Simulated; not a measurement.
Method: DFT PBE, scalar-relativistic, plane waves, PAW. Settings: cutoff 420 eV, Γ-centred meshes spaced at most about 0.3 Å⁻¹, and about 0.25 Å⁻¹ or finer for metals (2π included), Gaussian smearing. No spin polarisation.

Each guess is relaxed in cell and atoms at zero pressure, on a coarse mesh first where it starts far from rest and then on a converged one. The steps can't lower the symmetry of the start, but it can rise. Energies are static (0 K, no zero-point motion).

Two unrelaxed guesses for Hf3Te2:

A.

```
Hf Te
1.0
     4.41243    0.00000    0.00000
    -2.20621    3.82127    0.00000
     0.00000    0.00000    8.95081
Hf Te
3 2
Direct
  0.56713 0.00000 0.39203
  0.00000 0.56713 0.39203
  0.43287 0.43287 0.39203
  0.33333 0.66667 0.98735
  0.66667 0.33333 0.98735
```

B.

```
Hf Te
1.0
     4.52280    0.00000    0.00000
     0.00000    5.28647    0.00000
     0.00000    0.00000    6.38229
Hf Te
3 2
Direct
  0.00000 0.26030 0.00000
  0.00000 0.73970 0.00000
  0.50000 0.50000 0.50000
  0.50000 0.00000 0.71669
  0.50000 0.00000 0.28331
```

Problem. Which guess leads to the lower structure, and by how much?

Solution. A ends lower, by 0.31 eV/atom. A: P31m at 30.2 Å³/atom → P-62m at 25.1 Å³/atom; B: Pmmm at 30.5 Å³/atom → Pmmm at 26.2 Å³/atom. Counting Te atoms around Hf (those within 1.25 times the shortest such distance or 1.15 times the sum of covalent radii), the end of A and the end of B both have Hf 4. The end of B holds Te–Te pairs (shortest 3.02 Å); in the end of A the shortest Te–Te distance is 3.56 Å. End of A. Conventional cell: a = 6.171 Å, c = 3.798 Å. Around Hf lie 4 Te at 2.90 Å and 2 Hf at 3.13 Å; Te has 6 Hf at 2.90 Å. End of B. Conventional cell: a = 3.540 Å, b = 5.653 Å, c = 6.538 Å. Around Hf on a site of symmetry m2m lie 1 Hf at 2.74 Å, 4 Te at 2.89 Å, 1 Hf at 2.91 Å, 2 Hf at 3.54 Å and 4 Hf at 3.96 Å; Hf on a site of symmetry mmm has 4 Te at 3.21 Å, 2 Hf at 3.54 Å and 8 Hf at 3.96 Å; Te is surrounded by 4 Hf at 2.89 Å, 1 Te at 3.02 Å, 2 Hf at 3.21 Å and 3 Te at 3.52–3.54 Å.

Ends held by symmetry can be saddle points. Neither end is the lowest form computed: that has space group I4/mmm (No. 139), is reached from a Materials Project cell and lies 0.42 eV/atom below the better end. These runs have no spin–orbit coupling, which can matter for Hf and Te. Some structure types and database cells were kept out of the candidates from the start, so a known form may be missing.
